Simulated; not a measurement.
NiO₂: one atom moved along a line

All numbers below come from DFT r2SCAN, scalar-relativistic, plane waves, PAW. The runs took a 500 eV cutoff, a Γ-centred 12×12×4 mesh and Gaussian smearing (0.05 eV). No spin polarisation. A magnetic state may lie lower. Energies are free energies at this smearing, counted from the undisturbed cell; pressure is positive in compression.

Reference structure (relaxed at this level; it needn't be the usual structure):

```
Ni O
1.0
     2.77345    0.00000    0.00000
    -1.38673    2.40188    0.00000
     0.00000    0.00000   10.27003
Ni O
2 4
Direct
  0.00000 0.00000 0.00000
  0.00000 0.00000 0.50000
  0.66667 0.33333 0.09159
  0.66667 0.33333 0.40841
  0.33333 0.66667 0.90841
  0.33333 0.66667 0.59159
```

The cell holds layers and no dispersion correction was added, so their binding is poorly described.

Atom 3 (O) is moved by x along the Cartesian unit vector (0.000, 0.000, 1.000); the cell and all other atoms stay fixed.

x (Å), ΔE (meV/cell) and a bar:
```
  -0.6000     3631.9 ##############################
  -0.3000      961.6 ########
   0.0000        0.0
   0.4500     1440.5 ############
```

Cost: 4 runs of about 4.6 core-minutes in all, on Intel Xeon Processor @ 2.50GHz (Skylake/Cascade Lake) (shared hosts).